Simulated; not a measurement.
Runs of the program on Sn. The structure is cubic, space group Im-3m (No. 229). Conventional cell: a = 3.789 Å, b = 3.789 Å, c = 3.789 Å, α = 90.00°, β = 90.00°, γ = 90.00°. Around Sn (site symmetry m-3m) lie 8 Sn at 3.28 Å. This isn't the form of Sn at room conditions, which is tetragonal (white tin).

```csv
task,level,spin,cell,k mesh,cutoff (eV),points for each segment of the path,gap on the mesh (eV),pressure (GPa),relaxed volume (Å³/atom)
relaxation of cell and atoms,PBEsol+D4,off,relaxed,10 × 10 × 10,420,-,none,0.0,25.26
band structure,r2SCAN,"SOC, no magnetisation",as given,7 × 7 × 7,500,14,none,(a),-
relaxation of cell and atoms,RPBE+D4,off,relaxed,10 × 10 × 10,420,-,none,0.0,(b)
relaxation of cell and atoms,RPBE+D3(BJ),off,relaxed,10 × 10 × 10,420,-,none,0.0,20.58
relaxation of cell and atoms,PBEsol+D3(BJ),off,relaxed,10 × 10 × 10,420,-,none,0.0,24.76
```

Alike in all rows: potentials or basis built-in PAW; smearing fermi-dirac 0.05 eV.

Estimate the missing entries.

(a) -0.1; (b) 26.03.

Caveats: the PAW data sets come from PBE, with cores solved anew for the run's functional, which leaves a small shift of forces and pressure; the plane-wave basis is chosen anew once the cell has moved, so the energies of steps on either side of that aren't comparable (some runs); pairwise dispersion overbinds metals, which lowers pressure and volume (some runs); the volume moved by over 15 % (some runs).

A k mesh can miss the band edges, and rows without SOC leave out spin-orbit coupling on Sn.

A gap of «none» marks a metal or a gap under the smearing width.

Runs at the PBE level aren't shown here.

Wall-clock times: RPBE+D4 cell relaxation, 1.8 s; PBEsol+D4 cell relaxation, 2.3 s; PBEsol+D3(BJ) cell relaxation, 2.6 s; RPBE+D3(BJ) cell relaxation, 3.1 s; r2SCAN band structure with spin-orbit coupling, 8.1 s. They ran on 2 threads of Arm Neoverse V2. Launch command: `dft run input.yaml --threads 2 --pin off --max-ram 5632MiB --backend cpu --events-out ev --progress --plain --runs-dir out`. The times give a sense of scale, and aren't a controlled comparison. The hosts were shared, and the program was a development build.
